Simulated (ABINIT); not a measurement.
The system is Zr2CN.

```
CELL_PARAMETERS angstrom
1.64498 0.94973 5.37262
-1.64498 0.94973 5.37262
0.00000 -1.89946 5.37262
ATOMIC_POSITIONS crystal
Zr 0.25093 0.25093 0.25093
Zr 0.74907 0.74907 0.74907
N 0.50000 0.50000 0.50000
C 0.00000 0.00000 0.00000
```

The cell comes from a database or a generator and needn't be the stable form of this composition.

* Program: ABINIT 10.8.3 (patched build)
* Task: single point
* Functional: PBEsol
* Potentials or basis: PseudoDojo NC SR PBEsol v0.4.1 standard
* Cutoff: 1143 eV
* k mesh: 9 × 9 × 9
* Occupations: fermi-dirac, width 0.05 eV
* Spin: no spin polarisation

On this cell: pressure -5.6 GPa; largest force 0.092 eV/Å; band gap on the k mesh none (metal or under the smearing width).

The same run follows on a disturbed copy (atoms moved at random, drawn with an rms of 0.05 Å):

```
Zr N C
1.0
     1.64498    0.94973    5.37262
    -1.64498    0.94973    5.37262
     0.00000   -1.89946    5.37262
Zr N C
2 1 1
Direct
  0.26886 0.24186 0.24839
  0.73841 0.76513 0.74748
  0.49851 0.51079 0.49366
  0.00353 0.99453 0.01036
```

Task: What changes?

Result: The energy (extrapolated to zero smearing) moves by +8.8 meV/atom; pressure -5.2 GPa; largest force 0.572 eV/Å; band gap on the k mesh none (metal or under the smearing width).

Forces on the atoms (eV/Å):
```
Zr  -0.397 -0.156 -0.247
Zr   0.407 -0.109  0.386
N    0.194 -0.139  0.186
C   -0.205  0.405 -0.325
```

Stress tensor (GPa, compression positive):
```
-5.43  0.69  1.28
 0.69 -5.57  0.06
 1.28  0.06 -4.52
```

Timing: of two timed runs behind this (PBEsol single point; inputs of 4 atoms), the shorter took 2.3 min of wall time and the longer 10 min, on 4 MPI ranks of Arm Neoverse V2. Launch command: `mpirun --bind-to none -np 4 abinit run.abi > log 2>&1`. The hosts were shared with other jobs, which can slow a run.
